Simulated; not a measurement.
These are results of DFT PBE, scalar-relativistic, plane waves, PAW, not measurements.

Plane waves to 420 eV, a k mesh through Γ of 6×6×8 on the computed 4-atom cell and Gaussian smearing (0.02 eV); no spin polarisation.

```yaml
crystal:
  lattice:
    - [2.62657, -2.91395, 0.00439]
    - [2.59852, 2.88912, 0.01664]
    - [-0.51919, 0.00938, 3.25832]
  atoms:
    - { symbol: Na, position: [0.26663, 0.73472, 0.50411] }
    - { symbol: H, position: [0.90708, 0.09861, 0.00956] }
    - { symbol: F, position: [0.11769, 0.28146, 0.88275] }
    - { symbol: F, position: [0.71270, 0.88110, 0.10358] }
```

Task: Is this geometry at equilibrium? Which atom feels the largest force?

Result: It isn't. Atom 3 (F) feels (-0.36, -0.01, 0.34) eV/Å, 0.493 eV/Å in size.

Task: Give all forces and the stress.

Result:
```csv
atom,Fx,Fy,Fz
Na1,0.034,-0.037,-0.017
H2,-0.130,0.083,-0.277
F3,-0.357,-0.010,0.340
F4,0.453,-0.036,-0.045
```
Stress (GPa, compression positive):
```
-5.66  0.20  0.92
 0.20 -0.22 -0.20
 0.92 -0.20 -1.54
```

Run time: the PBE single point behind this (4 atoms in its input) took 5.7 s of wall time on one thread (processor not recorded). The program was a development build.
